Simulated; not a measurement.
**Does relaxation matter for the field gradients of La2CN3Cl?**

Start: a refined structure from the COD, atoms as given.

```cif
data_La2CN3Cl
_symmetry_space_group_name_H-M 'Cmmm'
_symmetry_Int_Tables_number 65
_cell_length_a 9.6345
_cell_length_b 13.3914
_cell_length_c 3.9568
_cell_angle_alpha 90.000
_cell_angle_beta 90.000
_cell_angle_gamma 90.000
loop_
_atom_site_label
_atom_site_type_symbol
_atom_site_symmetry_multiplicity
_atom_site_Wyckoff_symbol
_atom_site_fract_x
_atom_site_fract_y
_atom_site_fract_z
La1 La 4 i 0.5000 0.8613 0.0000
La3 La 4 h 0.2111 0.0000 0.5000
C C 4 f 0.2500 0.2500 0.5000
N7 N 4 g 0.3434 0.0000 0.0000
N9 N 8 q 0.6713 0.8226 0.5000
Cl Cl 4 i 0.5000 0.6222 0.0000
```

One atom of each set is listed; the run and its k-mesh use a cell of 14 atoms with edges of 8.25, 8.25, 3.96 Å.

Method: Kohn–Sham DFT, PBE, plane waves and PAW (field gradients read without the response of the frozen cores, which leaves them typically 4 to 6 % off), scalar-relativistic, 420 eV cutoff, Γ-centred 4×4×7 k-points, Fermi–Dirac smearing 0.02 eV.

The largest force at the start is 0.14 eV/Å. Relaxing the ions at fixed cell moves them by 0.010 Å at most (atom 4, La) and 0.006 Å rms.

```
site  moved (Å)                  first shell before                   first shell after  V_zz before (10²¹ V/m²)  η before
 La1      0.005  6 N at 2.39–2.63 Å, 1 Cl at 3.20 Å  6 N at 2.39–2.63 Å, 1 Cl at 3.21 Å                    -8.19      0.38
 La3      0.010  4 N at 2.35–2.63 Å, 4 Cl at 3.28 Å  4 N at 2.35–2.62 Å, 4 Cl at 3.28 Å                   -15.21      0.28
   C      0.000           2 N at 1.23 Å, angle 180°           2 N at 1.23 Å, angle 180°                    -3.35      0.06
  N7      0.006                 4 La at 2.35–2.39 Å                 4 La at 2.35–2.39 Å                     0.79      0.12
  N9      0.008                       1 C at 1.23 Å                       1 C at 1.23 Å                     1.61      0.32
  Cl      0.000  5 La at 3.20–3.28 Å, 4 C at 3.56 Å  5 La at 3.21–3.28 Å, 4 C at 3.56 Å                     1.47      0.04
```

(1) What are V_zz and η after the relaxation?

Answers

(1) 

```csv
site,V_zz after,η after,change of V_zz
La1,-8.30,0.48,-0.11
La3,-14.99,0.33,+0.22
C,-3.35,0.06,0.00
N7,0.84,0.13,+0.05
N9,1.63,0.30,+0.02
Cl,1.42,0.00,-0.05
```

The largest change of V_zz is on La3, from -15.21 to -14.99. In per cent, |V_zz| changes by -1 to +1 on La, 0 on C, +1 to +5 on N, -3 on Cl (all sites that start above 0.5).

Without spin–orbit coupling (the program notes it for La) the gradients can shift by some per cent, and by up to a factor of two, as the program warns.

Cost: of two timed runs behind this (inputs of 14 atoms), the shorter took 27 s of wall time and the longer 79 s, on one thread of Intel Xeon 6975P-C (Granite Rapids). Launch command: `dft run input.yaml --threads 1 --pin off --max-ram 3072MiB --backend cpu --events-out ev --progress --plain --runs-dir out`. The hosts were shared with other jobs. The program was a development build.
